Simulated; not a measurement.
Be$_{2}$B, DFT, PBEsol, all-electron PAW with datasets made for the crystal, scalar-relativistic, run on 1 thread of Arm Neoverse V2 on a shared host.

The geometry is COD entry 9009052, unchecked; take it as a test cell. The listed cell was then made from it by scaling, straining or moving an atom.

Command: `dft run input.yaml --threads 1 --pin off --max-ram 4096MiB --backend cpu --events-out ev --progress --plain --runs-dir out`

```yaml
crystal:
  lattice:
    - [0.0, 2.31165, 2.335]
    - [2.31165, 0.0, 2.335]
    - [2.31165, 2.31165, 0.0]
  atoms:
    - { symbol: Be, position: [0.25, 0.25, 0.25] }
    - { symbol: Be, position: [0.75, 0.75, 0.75] }
    - { symbol: B, position: [0.0, 0.0, 0.0] }
kpoints:
  mp_grid: { grid: [12, 12, 12] }
scf:
  occupations: { method: fermi_dirac, width: 0.03 }
hamiltonian:
  xc: pbesol
  pseudopotentials: { kind: all_electron, datasets: crystal }
output:
  forces: true
  stress: true
  eigenvalues: true
  efg: { contact_densities: true }
```

Q: How large is the problem that the program sets up?

A: 163 irreducible k-points, 259 plane waves at Γ, 8 bands.

Q: About how long does it take, and how much memory does it use?

A: 5.4 s of wall time for 6 SCF iterations, with a peak of 0.4 GiB. Times on shared machines scatter by tens of per cent.
